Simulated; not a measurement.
# Sb: stiffness from a series of strains

```
CELL_PARAMETERS angstrom
0.00000 2.30500 2.30500
2.30500 0.00000 2.30500
2.30500 2.30500 0.00000
ATOMIC_POSITIONS crystal
Sb 0.00000 0.00000 0.00000
```

Conventional cell: a = 4.610 Å, b = 4.610 Å, c = 4.610 Å, α = 90.00°, β = 90.00°, γ = 90.00°. Around Sb (atom 1) lie 12 Sb at 3.26 Å.

The cell comes from COD entry 9013009, which wasn't checked; take it as a given geometry.

No spin–orbit coupling, which matters for the heavy atoms here.

All numbers below come from DFT, PBE, all-electron LAPW, scalar-relativistic.

Numerical set-up: a Γ-centred 12×12×12 k mesh, Fermi–Dirac smearing of 0.05 eV, basis error target 1 meV/atom, no spin polarisation.

The strain is applied along the Cartesian axes of the cell as listed (the other components stay zero). Fractional coordinates are held (clamped ions).

σ is the change of stress from the unstrained cell, whose pressure is 8.71 GPa (positive in compression); in σ tension is positive, so slopes are stress–strain coefficients at that pressure. In a metal the k mesh adds noise.

Only quantities that a quadratic follows smoothly over the whole series are listed; rougher ones are left out.

```
    εzz  σzz (GPa)  σxx (GPa)
-0.0300      -3.13      -3.31
-0.0200      -2.11      -2.09
-0.0100      -1.04      -0.97
 0.0000       0.00       0.00
 0.0200       1.19       1.92
 0.0300       1.79       2.86
```

(1) Fit the series and read off the stiffness at zero strain.

(2) One run, at εzz = 0.0100, is withheld. Predict its row.

Answers

(1) Least-squares fits y = p0 + p1 x + p2 x² to the rows give σzz (GPa): p1 = 82.3, p2 = -650; σxx (GPa): p1 = 102, p2 = -290. So C11 = 82 GPa and C12 = 102 GPa, which gives B = (C11 + 2 C12)/3 = 95 GPa.

(2) The fits give 0.64, 1.02; the run gave 0.73, 0.94.

Timing: 7 timed runs behind this took 5.7 to 8.1 s of wall time each (median 7.5 s), on one thread of Intel Xeon 6975P-C (Granite Rapids) or Intel Xeon Platinum 8488C (Sapphire Rapids), where recorded. Launch command of the longest: `dft run input.yaml --threads 1 --pin off --max-ram 3072MiB --backend cpu --events-out ev --progress --plain --runs-dir out`. Some hosts were shared with other jobs. The program was a development build.
